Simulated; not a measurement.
Computed with an electronic-structure code, DFT PBE, scalar-relativistic, plane waves, PAW. All cells share a 420 eV cutoff and Γ-centred k meshes spaced at most about 0.3 Å⁻¹ (about 0.25 or finer for metals, 2π included). Spin is collinear.

These are static total energies at zero pressure.

Two relaxed structures of AlFe:

A. (parallel moments up to 0.7 μB)

```xyz
2
Lattice="2.8745 0.0000 0.0000 0.0000 2.8745 0.0000 0.0000 0.0000 2.8745" Properties=species:S:1:pos:R:3 pbc="T T T"
Al    0.0000    0.0000    0.0000
Fe    1.4373    1.4373    1.4373
```

B. (parallel moments up to 2.0 μB)

```xyz
4
Lattice="-2.0829 2.0829 2.9111 2.0829 -2.0829 2.9111 2.0829 2.0829 -2.9111" Properties=species:S:1:pos:R:3 pbc="T T T"
Al    0.0000    0.0000    2.9111
Al    2.0829    0.0000    1.4556
Fe    0.0000    0.0000    0.0000
Fe    0.0000    2.0829    1.4556
```

Question: Which form is favoured at zero pressure, and by what margin per atom?

Answer: A is lower, by 124 meV/atom. A has the caesium chloride type, space group Pm-3m (No. 221), 11.9 Å³/atom and no gap on its mesh; B has Al and Fe ordered on bcc sites, space group I4_1/amd (No. 141), 12.6 Å³/atom and no gap. Counting all near atoms (those within 1.25 times the shortest distance at each site; a plus sign parts nearer from farther groups), A and B both have Al 8+6, Fe 8+6. The denser one is the lower, and pressure would at first widen the difference. Origin: A, reached from a cell as deposited in COD, among other starts; B, invented. Checks on A: no imaginary mode at Γ (other wave vectors untested).

Another magnetic order may lie lower. Cells relaxed within their symmetry can be saddle points.
